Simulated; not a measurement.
Crystal: LaP.

```xyz
2
Lattice="0.0000 3.0125 3.0125 3.0125 0.0000 3.0125 3.0125 3.0125 0.0000" Properties=species:S:1:pos:R:3 pbc="T T T"
La    0.0000    0.0000    0.0000
P     3.0125    3.0125    3.0125
```

| Quantity | Value |
| --- | --- |
| Program | unnamed code |
| Task | phonons |
| Functional | PBE |
| Potentials or basis | built-in PAW |
| Cutoff | 420 eV (not typed: the program's choice for these potentials) |
| k mesh | 6 × 6 × 6 |
| Occupations | fermi-dirac, width 0.05 eV |
| Spin | no spin polarisation |
| q mesh | 2 × 2 × 2 |
| Path | [["G", "X", "W", "K", "G", "L", "U", "W", "L", "K"], ["U", "X"]] |
| Points for each segment of the path | 8 |

Task: Is this structure dynamically stable at this level, and how far does the spectrum reach?

Result: Yes, as far as this q mesh shows: no mode on the path is imaginary. The highest frequency is 271 cm⁻¹.

A q mesh this small can miss soft modes between its points.

Caveat: the q mesh is small, so phonon branches between its points and thermal values are rough.

Timing: the PBE phonon run behind this needed 9 s (wall time) on 2 threads of Intel Xeon 6975P-C (Granite Rapids), with a peak memory of 0.54 GiB. The host was shared with other jobs. The program was a development build.
